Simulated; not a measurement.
# Zn2SeS (R3m): equation of state

Aim: energy against volume of Zn2SeS in PBEsol, for its equilibrium volume and stiffness.

Program: an electronic-structure code. These are calculated values, not measurements. Logs are shortened: lines on timing, memory, paths and dates and some standing lists are left out, and cuts for length are marked.

**1. The crystal as given**

Symmetry: R3m, No. 160, trigonal system. Conventional cell: a = 3.907 Å, b = 3.907 Å, c = 19.151 Å, α = 90.00°, β = 90.00°, γ = 120.00°. Around Se (site symmetry 3m) lie 4 Zn at 2.42 to 2.45 Å. Around Zn (site symmetry 3m) lie 3 S at 2.37 Å and 1 Se at 2.45 Å. Around Zn (site symmetry 3m) lie 1 S at 2.33 Å and 3 Se at 2.42 Å. S (site symmetry 3m) has 4 Zn at 2.33 to 2.37 Å as nearest neighbours.

The cell comes from a database or a generator and needn't be the stable form of this composition.

**2. Equation of state, PBEsol**

Potentials or basis: all-electron LAPW, scalar-relativistic.

No new run: the results of the series are fitted here.

What came out:

* Equilibrium volume: 20.75 Å³/atom
* Bulk modulus at fixed shape and positions: 71 GPa
* Pressure derivative of the bulk modulus: 4.5

Energy against volume, from the lowest point:
```tsv
volume (Å³/atom)	energy (meV/atom)
19.837	9.73
20.259	2.68
20.681	0.00
21.103	1.23
21.525	5.95
21.947	13.80
22.369	24.44
```

Caveat: the cell was scaled at fixed shape and fractional positions, which overstates the stiffness of a crystal with free parameters, most of all of layers and chains.

Run time: the PBEsol equation of state behind this (4 atoms in its input) took 12 min on 2 threads of AMD EPYC 7R43 (Zen 3). The host was shared with other jobs. The program was a development build.
